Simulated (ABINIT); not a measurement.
Input of an ABINIT 10.8.3 (patched build) run:

run.abi

```
# Pseudopotentials
pp_dirpath "./"
pseudos "Sb.GGA_PBE-JTH.xml, Sn.GGA_PBE-JTH.xml"

# Structure
acell 3*1.0
rprim
     4.0693639815     2.3494483902     6.7534038148
    -4.0693639815     2.3494483902     6.7534038148
     0.0000000000    -4.6988967803     6.7534038148
ntypat 2
znucl 51 50
natom 2
typat 1 2
xcart
     0.0000000000     0.0000000001    10.1301057222
     0.0000000000     0.0000000000     0.0000000000

# Plane-wave basis
ecut 15.0
pawecutdg 30.0

# k points
kptopt 1
ngkpt 6 6 6
nshiftk 1
shiftk 0.0 0.0 0.0

# Exchange and correlation
ixc 11

# Bands and occupations
nband 19
occopt 3
tsmear 0.05 eV

# SCF cycle
nstep 100
tolvrs 1.0e-9

# Output
iomode 3
prtwf 0
prtden 0
prteig 0
prtebands 0
enunit 1
```

Potentials or basis: JTH PAW PBE v2.0.

Run with:

```sh
$ abinit run.abi > log 2>&1
```

(1) What does it give for the band gap on the k mesh?

## Answers

(1) none (metal or under the smearing width).

Timing: the PBE single point behind this (2 atoms in its input) took 29 s of wall time on one thread of Intel Xeon Platinum 8259CL (Skylake/Cascade Lake). The host was shared with other jobs, which can slow a run.
